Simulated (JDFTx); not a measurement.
# ZrO2 (Fm-3m) in JDFTx: further runs

The runs below take ZrO2 through single point, with PBEsol, r2SCAN.

All numbers are computed with JDFTx 1.7.0 (patched build); they aren't measurements. Logs are shortened: lines on timing, memory, paths and dates and some standing lists are left out, and cuts for length are marked. The log counts tension as positive stress, the text compression.

**1. The crystal as given**

The structure is cubic, space group Fm-3m (No. 225). Conventional cell: a = 5.090 Å, b = 5.090 Å, c = 5.090 Å, α = 90.00°, β = 90.00°, γ = 90.00°. Zr (site symmetry m-3m) is surrounded by 8 O at 2.20 Å. O (site symmetry -43m) has 4 Zr at 2.20 Å as nearest neighbours.

Measurements of this composition are mostly on another form, of space group No. 14.

**2. Single point, PBEsol**

ZrO2.in

```
lattice Face-Centered Cubic 9.6189807624
coords-type Lattice
ion Zr     0.0000000000     0.0000000000     0.0000000000 1
ion O      0.7500000000     0.7500000000     0.7500000000 1
ion O      0.2500000000     0.2500000000     0.2500000000 1

ion-species pseudo/Zr.upf
ion-species pseudo/O.upf
elec-cutoff 42 336
elec-ex-corr gga-PBEsol
kpoint-folding 9 9 9
elec-smearing Fermi 0.0018374661
elec-n-bands 18
electronic-SCF nIterations 100 energyDiffThreshold 1e-09
electronic-minimize nIterations 30 energyDiffThreshold 1e-7
converge-empty-states yes
forces-output-coords Cartesian

dump-name run.$VAR
dump End Ecomponents EigStats BandEigs Kpoints Forces Stress ElecDensity
```

Potentials or basis: PseudoDojo-SR-PBEsol-0.4.1-standard.

Command:

```sh
$ jdftx -c 1 -i ZrO2.in -o ZrO2.out
```

The program printed:

```text
*************** JDFTx 1.7.0 (patched build) ***************

Input parsed successfully to the following command list (including defaults):
[... the input with its defaults ...]

---------- Setting up symmetries ----------

Found 48 point-group symmetries of the bravais lattice
Found 48 space-group symmetries with basis
Applied RMS atom displacement 0 bohrs to make symmetries exact.

---------- Initializing the Grid ----------
R =
[            0      4.80949      4.80949  ]
[      4.80949            0      4.80949  ]
[      4.80949      4.80949            0  ]
unit cell volume = 222.499
G =
[  -0.653207   0.653207   0.653207  ]
[   0.653207  -0.653207   0.653207  ]
[   0.653207   0.653207  -0.653207  ]
Minimum fftbox size, Smin = [  60  60  60  ]
Chosen fftbox size, S = [  60  60  60  ]

---------- Initializing tighter grid for wavefunction operations ----------
R =
[            0      4.80949      4.80949  ]
[      4.80949            0      4.80949  ]
[      4.80949      4.80949            0  ]
unit cell volume = 222.499
G =
[  -0.653207   0.653207   0.653207  ]
[   0.653207  -0.653207   0.653207  ]
[   0.653207   0.653207  -0.653207  ]
Minimum fftbox size, Smin = [  40  40  40  ]
Chosen fftbox size, S = [  40  40  40  ]

---------- Exchange Correlation functional ----------
Initalized PBEsol GGA exchange.
Initalized PBEsol GGA correlation.

---------- Setting up pseudopotentials ----------
Width of ionic core gaussian charges (only for fluid interactions / plotting) set to 0

Reading pseudopotential file 'pseudo/Zr.upf':
  'Zr' pseudopotential, 'PBESOL' functional
  Generated using ONCVPSP code by D. R. Hamann
  12 valence electrons, 4 orbitals, 6 projectors, 1001 radial grid points, with lMax = 2
    4S    l: 0   occupation:  2.0   eigenvalue: -2.001217
    4P    l: 1   occupation:  6.0   eigenvalue: -1.191752
    4D    l: 2   occupation:  2.0   eigenvalue: -0.132729
    5S    l: 0   occupation:  2.0   eigenvalue: -0.164081
  Core radius for overlap checks: 1.48 bohrs.

Reading pseudopotential file 'pseudo/O.upf':
  'O' pseudopotential, 'PBESOL' functional
  Generated using ONCVPSP code by D. R. Hamann
  6 valence electrons, 2 orbitals, 5 projectors, 936 radial grid points, with lMax = 2
    2S    l: 0   occupation:  2.0   eigenvalue: -0.874950
    2P    l: 1   occupation:  4.0   eigenvalue: -0.329796
  Core radius for overlap checks: 1.39 bohrs.

Initialized 2 species with 3 total atoms.

Folded 1 k-points by 9x9x9 to 729 k-points.

---------- Setting up k-points, bands, fillings ----------
Reduced to 35 k-points under symmetry.
Computing the number of bands and number of electrons
Calculating initial fillings.
nElectrons:  24.000000   nBands: 18   nStates: 35

----- Setting up reduced wavefunction bases (one per k-point) -----
average nbasis = 2892.405 , ideal nbasis = 2892.645

---------- Setting up ewald sum ----------
Optimum gaussian width for ewald sums = 2.041649 bohr.
Real space sum over 1331 unit cells with max indices [  5  5  5  ]
Reciprocal space sum over 3375 terms with max indices [  7  7  7  ]

---------- Allocating electronic variables ----------
Initializing wave functions:  linear combination of atomic orbitals
Zr pseudo-atom occupations:   s ( 2 2 )  p ( 6 )  d ( 2 )
O pseudo-atom occupations:   s ( 2 )  p ( 4 )
	FillingsUpdate:  mu: +0.625719123  nElectrons: 24.000000
LCAOMinimize: Iter:   0  F: -79.1580117971597872  |grad|_K:  1.003e-02  alpha:  1.000e+00
	FillingsUpdate:  mu: +0.597651269  nElectrons: 24.000000
LCAOMinimize: Iter:   1  F: -79.2913208818397095  |grad|_K:  8.217e-03  alpha:  1.096e-01  linmin: -2.901e-01  cgtest:  9.111e-01
LCAOMinimize: Encountered beta<0, resetting CG.
[... 19 lines of inner loops ...]
	FillingsUpdate:  mu: +0.533001490  nElectrons: 24.000000
LCAOMinimize: Iter:   8  F: -79.4772319394195534  |grad|_K:  1.818e-08  alpha:  3.645e-01  linmin: -1.795e-04  cgtest:  1.658e-01
LCAOMinimize: Encountered beta<0, resetting CG.
LCAOMinimize: Converged (|Delta F|<1.000000e-06 for 2 iters).

-------- Electronic minimization -----------
Will mix electronic density at each iteration.
	FillingsUpdate:  mu: +0.533001490  nElectrons: 24.000000
	FillingsUpdate:  mu: +0.523124920  nElectrons: 24.000000
SCF: Cycle:  0   F: -79.557394311554731   dF: -8.016e-02   |Residual|: 2.018e-01   |deigs|: 2.090e-02
	FillingsUpdate:  mu: +0.485855193  nElectrons: 24.000000
SCF: Cycle:  1   F: -79.582474808681525   dF: -2.508e-02   |Residual|: 4.285e-02   |deigs|: 2.512e-02
	FillingsUpdate:  mu: +0.493754970  nElectrons: 24.000000
SCF: Cycle:  2   F: -79.585173396730156   dF: -2.699e-03   |Residual|: 2.253e-02   |deigs|: 7.971e-03
	FillingsUpdate:  mu: +0.492756550  nElectrons: 24.000000
SCF: Cycle:  3   F: -79.585261037008195   dF: -8.764e-05   |Residual|: 4.058e-03   |deigs|: 2.968e-03
	FillingsUpdate:  mu: +0.492453226  nElectrons: 24.000000
SCF: Cycle:  4   F: -79.585262397226302   dF: -1.360e-06   |Residual|: 1.668e-03   |deigs|: 6.469e-04
	FillingsUpdate:  mu: +0.492765807  nElectrons: 24.000000
SCF: Cycle:  5   F: -79.585265520572079   dF: -3.123e-06   |Residual|: 4.492e-04   |deigs|: 1.850e-04
	FillingsUpdate:  mu: +0.492902814  nElectrons: 24.000000
SCF: Cycle:  6   F: -79.585265665755912   dF: -1.452e-07   |Residual|: 3.182e-04   |deigs|: 8.249e-05
	FillingsUpdate:  mu: +0.492867494  nElectrons: 24.000000
SCF: Cycle:  7   F: -79.585265736092992   dF: -7.034e-08   |Residual|: 1.169e-04   |deigs|: 2.498e-05
	FillingsUpdate:  mu: +0.492850254  nElectrons: 24.000000
SCF: Cycle:  8   F: -79.585265748257768   dF: -1.216e-08   |Residual|: 1.383e-05   |deigs|: 1.360e-05
	FillingsUpdate:  mu: +0.492849671  nElectrons: 24.000000
SCF: Cycle:  9   F: -79.585265748487842   dF: -2.301e-10   |Residual|: 1.846e-05   |deigs|: 8.027e-06
	FillingsUpdate:  mu: +0.492852098  nElectrons: 24.000000
SCF: Cycle: 10   F: -79.585265748749180   dF: -2.613e-10   |Residual|: 5.451e-06   |deigs|: 5.667e-06
SCF: Converged (|Delta E|<1.000000e-09 for 2 iters).

Setting wave functions to eigenvectors of Hamiltonian
Converging empty states (this may take a while): |deigs|: 2.776e-05

# Stress tensor in Cartesian coordinates [Eh/a0^3]:
[  0.000141197            0            0  ]
[            0  0.000141197            0  ]
[            0            0  0.000141197  ]

# Ionic positions in lattice coordinates:
ion Zr   0.000000000000000   0.000000000000000   0.000000000000000 1
ion O   0.750000000000000   0.750000000000000   0.750000000000000 1
ion O   0.250000000000000   0.250000000000000   0.250000000000000 1

# Forces in Cartesian coordinates:
force Zr   0.000000000000000  -0.000000000000000  -0.000000000000000 1
force O  -0.000000000000000  -0.000000000000000   0.000000000000000 1
force O  -0.000000000000000   0.000000000000000   0.000000000000000 1

# Energy components:
   Eewald =      -67.5616558131758751
       EH =       13.3619957517869352
     Eloc =      -47.8377172412310117
      Enl =        0.0844397695634616
      Exc =      -18.2783219318928474
 Exc_core =        4.2016636516415096
       KE =       36.4443300645586348
-------------------------------------
     Etot =      -79.5852657487491797
       TS =        0.0000000000000021
-------------------------------------
        F =      -79.5852657487491797

IonicMinimize: Iter:   0  F: -79.585265748749180  |grad|_K:        nan
IonicMinimize: None of the convergence criteria satisfied after 0 iterations.

#--- Lowdin population analysis ---
# oxidation-state Zr +1.452
# oxidation-state O -0.679 -0.679

Dumping 'run.eigStats' ...
	eMin: -1.318345 at state 0 ( [ +0.000000 +0.000000 +0.000000 ] spin 0 )
	HOMO: +0.442231 at state 24 ( [ +0.000000 +0.444444 -0.444444 ] spin 0 )
	mu  : +0.492855
	LUMO: +0.565134 at state 0 ( [ +0.000000 +0.000000 +0.000000 ] spin 0 )
	eMax: +0.923723 at state 24 ( [ +0.000000 +0.444444 -0.444444 ] spin 0 )
	HOMO-LUMO gap: +0.122903
	Optical gap  : +0.140891 at state 0 ( [ +0.000000 +0.000000 +0.000000 ] spin 0 )
Done!
[note: mu as printed may lie anywhere between the filled and the empty levels]
```

Wall time 88 s (1 thread of Arm Neoverse V1, shared host); peak memory 0.15 GiB.

What came out:

```
Free energy            : -2165.6254 eV
Pressure               : -4.2 GPa
Band gap on the k mesh : 3.34 eV, indirect (least direct gap 3.83 eV)
Loewdin charges        : Zr +1.45; O -0.68 e
```

Caveat: an odd mesh through Γ misses points on the zone boundary, where band edges often lie.

**3. Single point, r2SCAN**

ZrO2.in

```
lattice \
    0.0000000000     2.5450727058     2.5450727058 \
    2.5450727058     0.0000000000     2.5450727058 \
    2.5450727058     2.5450727058     0.0000000000
latt-scale 1.889726124626 1.889726124626 1.889726124626
coords-type Lattice
ion Zr     0.0000000000     0.0000000000     0.0000000000 1
ion O      0.7500000000     0.7500000000     0.7500000000 1
ion O      0.2500000000     0.2500000000     0.2500000000 1

ion-species pseudo/Zr.upf
ion-species pseudo/O.upf
elec-cutoff 40 320
elec-ex-corr mgga-x-r2scan mgga-c-r2scan
kpoint-folding 7 7 7
elec-smearing Fermi 0.0018374661
elec-n-bands 18
electronic-SCF nIterations 100 energyDiffThreshold 1e-09
electronic-minimize nIterations 30 energyDiffThreshold 1e-7
converge-empty-states yes
forces-output-coords Cartesian

dump-name run.$VAR
dump End Ecomponents EigStats BandEigs Kpoints Forces Stress ElecDensity KEdensity
```

Potentials or basis: SG15-PBE-1.2.

Command:

```sh
$ jdftx -c 1 -i ZrO2.in -o ZrO2.out
```

It took 3.2 min on 1 thread of Arm Neoverse V1, shared host; peak memory 0.15 GiB.

Results (log left out):

| Quantity | Value |
| --- | --- |
| Free energy | -2167.5262 eV |
| Pressure | -1.0 GPa |
| Band gap on the k mesh | 4.03 eV, indirect (least direct gap 4.49 eV) |

Levels at points of the mesh, in eV from the valence-band top:
| k point | band 8 | band 9 | band 10 | band 11 | band 12 | band 13 | band 14 | band 15 | band 16 | band 17 |
| --- | --- | --- | --- | --- | --- | --- | --- | --- | --- | --- |
| (0.00, 0.00, 0.00) | -5.22 | -5.22 | -0.46 | -0.46 | -0.46 | 4.03 | 4.03 | 7.13 | 10.15 | 10.15 |

Caveat: the cutoff is short for these files and lowers the pressure by up to 1 GPa; the potentials were made for another functional, which shifts forces and pressure; an odd mesh through Γ misses points on the zone boundary, where band edges often lie.
